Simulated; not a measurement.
Level of theory: DFT PBE, scalar-relativistic, plane waves, PAW. All cells share a 420 eV cutoff and Γ-centred k meshes spaced at most about 0.3 Å⁻¹ (about 0.25 or finer for metals, 2π included). No spin polarisation in the final relaxations.

All energies are static (0 K, no zero-point motion). Lower structures may exist.

**Question.** Order these relaxed structures of InGaP2 by energy, lowest first, with the energy over the lowest of them.
A.

Space group P6/mmm (No. 191). a = 2.853 Å, b = 2.853 Å, c = 10.655 Å, α = 90.00°, β = 90.00°, γ = 120.00°
| atom | site | symmetry | x | y | z |
| --- | --- | --- | --- | --- | --- |
| In | 1a | 6/mmm | 0.0000 | 0.0000 | 0.0000 |
| Ga | 1b | 6/mmm | 0.0000 | 0.0000 | 0.5000 |
| P | 2e | 6mm | 0.0000 | 0.0000 | 0.7384 |

B.

Space group Pmmm (No. 47). a = 3.128 Å, b = 5.083 Å, c = 7.090 Å, α = 90.00°, β = 90.00°, γ = 90.00°
| atom | site | symmetry | x | y | z |
| --- | --- | --- | --- | --- | --- |
| In | 1a | mmm | 0.0000 | 0.0000 | 0.0000 |
| Ga | 1f | mmm | 0.5000 | 0.5000 | 0.0000 |
| P | 2s | mm2 | 0.5000 | 0.0000 | 0.6434 |

C.

Space group R3m:H (No. 160). a = 4.053 Å, b = 4.053 Å, c = 19.936 Å, α = 90.00°, β = 90.00°, γ = 120.00°
| atom | site | symmetry | x | y | z |
| --- | --- | --- | --- | --- | --- |
| In | 3a | 3m | 0.3333 | 0.6667 | 0.1672 |
| Ga | 3a | 3m | 0.0000 | 0.0000 | 0.0002 |
| P | 3a | 3m | 0.0000 | 0.0000 | 0.1195 |
| P | 3a | 3m | 0.3333 | 0.6667 | 0.2964 |

D.

Space group Immm (No. 71). a = 4.704 Å, b = 5.713 Å, c = 7.935 Å, α = 90.00°, β = 90.00°, γ = 90.00°
```tsv
atom	site	symmetry	x	y	z
In	2b	mmm	0.5000	0.0000	0.0000
Ga	2c	mmm	0.5000	0.5000	0.0000
P	4j	mm2	0.0000	0.5000	0.1351
```

**Answer.** C (0 meV/atom), A (637 meV/atom), D (747 meV/atom), B (814 meV/atom). Forms: C In and Ga ordered on zinc blende sites, R3m; A P6/mmm; D Immm; B Pmmm. Counting P atoms around Ga and In (those within 1.25 times the shortest such distance or 1.15 times the sum of covalent radii; the shortest distance is added where it exceeds 1.18 times the sum of covalent radii): C has In 4, Ga 4; A has In 2, Ga 2; D has In 2, Ga 4; B has In 4 from 3.0 Å, Ga 4 from 3.6 Å. D holds P–P pairs (shortest 2.14 Å); B holds P–P pairs (shortest 2.03 Å) (bonds between like non-metal atoms; other contacts aren't counted).

The R3m cell at 23.6 Å³/atom was relaxed from a Materials Project cell. Cells relaxed within their symmetry can be saddle points. Some candidate types were left out of the draw beforehand, so a known form may be missing.

Time and hardware: 4 of the runs behind this (PBE cell relaxation; inputs of 4 atoms) needed 63 s to 12 min of wall time each, on one thread of Intel Xeon Platinum 8488C (Sapphire Rapids). Launch command: `dft run input.yaml --threads 1 --pin off --max-ram 2560MiB --backend cpu --events-out ev --progress --plain --runs-dir out`. The hosts were shared, and the program was a development build.
